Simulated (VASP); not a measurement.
# BAs: convergence, self-consistent run

BAs, Imm2 (no. 44), 2 atoms in the cell. PBE; PAW potentials As, B (PBE set). VASP 6.6.1. The cell is changed on purpose: last atom moved by 0.04 Å along z, cell strained by +1.0% along z.

Wanted: energy within 2 meV/atom.

What the run is for: energy.

Caution: the series after EDIFF ran at its loose choice, so their scatter is partly unfinished convergence.

POSCAR:
```
BAs
1.0
    0.0000000000      2.3885000000      2.4123850000
    2.3885000000      0.0000000000      2.4123850000
    2.3885000000      2.3885000000      0.0000000000
As B
1 1
Direct
    0.7500000000      0.7500000000      0.7500000000
    0.0083734600      0.0083734600     -0.0083734600
```

The series start from Plane-wave cutoff (eV): 420; k-point mesh: 8 × 8 × 8; Precision mode (PREC): Accurate; Electronic threshold (eV): 1e-6; Bands in all (NBANDS): 14; Aspherical gradient terms in the spheres (LASPH): yes; Electronic algorithm: ALGO=Normal; Use of symmetry (ISYM): defaults; Delay and inner steps: defaults. Each series keeps the choices made before it, and each single choice may use up half of a tolerance.

## Plane-wave cutoff (eV)

| Plane-wave cutoff (eV) | Energy less reference (meV/atom) | SCF iterations | Time (s) |
|---|---|---|---|
| 260 | 20.8 | 13 | 13 |
| 320 | 3.8 | 13 | 17 |
| 370 | 1.2 | 13 | 19 |
| 420 | 1.0 | 13 | 21 |
| 480 | 1.0 | 13 | 21 |
| 560 | 0.5 | 13 | 39 |
| 670 (reference) | 0.0 | 13 | 49 |

Chosen: 480, the loosest value from which every tighter one stays within half of the tolerance.

## k-point mesh

| k-point mesh | Energy less reference (meV/atom) | SCF iterations |
|---|---|---|
| 3 × 3 × 3 | 318.7 | 12 |
| 4 × 4 × 4 | 89.3 | 13 |
| 5 × 5 × 5 | 28.1 | 13 |
| 6 × 6 × 6 | 9.6 | 13 |
| 8 × 8 × 8 | 1.3 | 13 |
| 10 × 10 × 10 | 0.2 | 13 |
| 12 × 12 × 12 | 0.0 | 13 |
| 16 × 16 × 16 (reference) | 0.0 | 13 |

Chosen: 10 × 10 × 10.

## Precision mode (PREC)

| Precision mode (PREC) | Energy less reference (meV/atom) | SCF iterations | Time (s) |
|---|---|---|---|
| Low | 0.0 | 13 | 24 |
| Normal | 0.0 | 13 | 22 |
| Accurate (reference) | 0.0 | 13 | 31 |

Chosen: Low.

## Electronic threshold (eV)

| Electronic threshold (eV) | Energy less reference (meV/atom) | SCF iterations | Time (s) |
|---|---|---|---|
| 0.001 | 0.1 | 9 | 15 |
| 0.0001 | 0.0 | 11 | 18 |
| 1e-5 | 0.0 | 11 | 20 |
| 1e-6 | 0.0 | 13 | 24 |
| 1e-7 | 0.0 | 13 | 24 |
| 1e-8 (reference) | 0.0 | 15 | 27 |

Chosen: 0.001.

## Bands in all (NBANDS)

| Bands in all (NBANDS) | Energy less reference (meV/atom) | SCF iterations | Time (s) |
|---|---|---|---|
| 5 | 0.1 | 9 | 7.1 |
| 6 | 0.1 | 9 | 8.0 |
| 8 | 0.1 | 9 | 9.9 |
| 10 | 0.0 | 9 | 12 |
| 14 | 0.0 | 9 | 15 |
| 24 (reference) | 0.0 | 9 | 27 |

Chosen: 5.

## Aspherical gradient terms in the spheres (LASPH)

| Aspherical gradient terms in the spheres (LASPH) | Energy less reference (meV/atom) | SCF iterations | Time (s) |
|---|---|---|---|
| no | 1.5 | 9 | 6.1 |
| yes (reference) | 0.0 | 9 | 7.1 |

Chosen: yes; the one before it in the list is off by more than half of the tolerance.

## Electronic algorithm

| Electronic algorithm | Energy less reference (meV/atom) | SCF iterations | Time (s) |
|---|---|---|---|
| ALGO=Normal | 0.0 | 9 | 7.1 |
| ALGO=Fast | -0.4 | 11 | 8.8 |
| ALGO=VeryFast | 3.2 | 16 | 10 |
| ALGO=All ISEARCH=1 | -0.1 | 11 | 8.9 |
| ALGO=All ISEARCH=0 | -0.1 | 11 | 9.2 |
| ALGO=Damped TIME=0.4 | 0.0 | 17 | 11 |
| ALGO=Damped TIME=0.1 | 0.6 | 25 | 15 |

Chosen: ALGO=Normal; no other choice that stays within half of the tolerance saves 30 % of the time.

All of these runs have EDIFF = 0.001, as chosen above, so part of the differences may be unfinished self-consistency or another electronic state.

## Use of symmetry (ISYM)

| Use of symmetry (ISYM) | Energy less reference (meV/atom) | SCF iterations | Time (s) |
|---|---|---|---|
| defaults | 0.0 | 9 | 7.1 |
| ISYM=1 | 0.0 | 9 | 7.2 |
| ISYM=0 | 0.0 | 9 | 18 |
| ISYM=-1 | 0.0 | 9 | 34 |

Chosen: defaults.

## Delay and inner steps

| Delay and inner steps | Energy less reference (meV/atom) | SCF iterations | Time (s) |
|---|---|---|---|
| defaults | 0.0 | 9 | 7.1 |
| NELMDL=-2 | 0.0 | 6 | 5.6 |
| NELMDL=-8 | 0.0 | 12 | 8.0 |
| NELMDL=-12 | 0.0 | 16 | 9.1 |
| NRMM=2 | 0.0 | 9 | 6.3 |
| NRMM=6 | 0.0 | 9 | 7.3 |
| WEIMIN=0.001 | 0.0 | 9 | 7.0 |

Chosen: NELMDL=-2; it saves 1.5 s of 7.1.

## All choices together

| Input | Energy less reference (meV/atom) |
|---|---|
| the program's defaults (naive) | 33.6 |
| chosen settings | 1.2 |
| reference settings throughout | 0.0 |

The tolerance is met.

## The input

INCAR:
```
SYSTEM = BAs
  ALGO = Normal
  EDIFF = 0.001
  EFERMI = MIDGAP
  ENCUT = 480
  GGA = PE
  GGA_COMPAT = .False.
  ISIF = 2
  ISMEAR = 0
  LASPH = .True.
  LCHARG = .False.
  LREAL = .False.
  LWAVE = .False.
  NBANDS = 5
  NELM = 120
  NELMDL = -2
  PREC = Low
  SIGMA = 0.03
```

KPOINTS:
```
Automatic mesh
0
Gamma
  10 10 10
  0 0 0
```

Commands:
```
cat potpaw_PBE.64/As/POTCAR potpaw_PBE.64/B/POTCAR > POTCAR
mpirun -np 1 vasp_std > vasp.out
```

The chosen input took VASP 6.6.1 5.6 s on 1 core (Intel Xeon Platinum 8259CL @ 2.50GHz (Skylake/Cascade Lake)), a shared host.

## An input that fails: damping step far too long

The electronic loop stops at its limit of 52 steps.

Changes against the starting input:
```
- ALGO = Normal
- NELM = 120
+ ALGO = Damped
+ NELM = 52
+ TIME = 4.0
```
